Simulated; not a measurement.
**HBr: what symmetry allows forces and stress to be**

```
H Br
1.0
     3.14033   -2.81370    0.00000
     3.14033    2.81370    0.00000
     0.00000    0.00000    5.86859
H Br
2 2
Direct
  0.97302 0.02698 0.83770
  0.02698 0.97302 0.33770
  0.78639 0.21361 0.98330
  0.21361 0.78639 0.48330
```

Level of theory: DFT PBE, scalar-relativistic, plane waves, PAW.

Cutoff 420 eV; k points 6×6×4 on the computed 4-atom cell (Γ-centred); Gaussian smearing, width 0.02 eV; no spin polarisation.

This distorted cell has space group Cmc2_1, with 4 operations.

Problem. Without a calculation: in which directions can each atom feel a force?

Solution. A force must be left unchanged by every operation that keeps its atom in place, so it lies in the space that those operations leave fixed. Atoms that the group maps onto each other feel forces of one size.
```
atom site symmetry operations at the site equivalent to atom allowed force (Cartesian)
  H1            m..                       2                   1  in the plane normal to (1.00, 0.00, 0.00)
  H2            m..                       2                   1  in the plane normal to (1.00, 0.00, 0.00)
 Br3            m..                       2                   3  in the plane normal to (1.00, 0.00, 0.00)
 Br4            m..                       2                   3  in the plane normal to (1.00, 0.00, 0.00)
```

That leaves 4 independent force components of 12, tied by 1 condition that the forces sum to zero, so 3 remain. A relaxation in this cell that keeps the symmetry moves the atoms in these directions alone.

Problem. And the stress tensor?

Solution. It must be invariant under the point group, which leaves 3 independent components: yz, xz, xy vanish.

Problem. Do the computed values obey this?

Solution. Yes. Forces (eV/Å):
```
H1   0.000 -1.993 -1.681
H2   0.000  1.993 -1.681
Br3  0.000  2.180  1.681
Br4  0.000 -2.180  1.681
```

Stress (GPa, compression positive, xx yy zz yz xz xy): 0.48 7.41 5.24 0.00 0.00 0.00. The program imposes the same operations on density, forces and stress, so this confirms the analysis and is no independent test of the calculation.

The cell holds molecules, and where no dispersion correction was added their binding is poorly described.

The PBE single point behind this (4 atoms in its input) took 6.3 s of wall time on one thread (processor not recorded). Command: `dft run input.yaml --threads 1 --pin off --max-ram 1331MiB --backend cpu --events-out ev --progress --plain --runs-dir out`. The program was a development build.
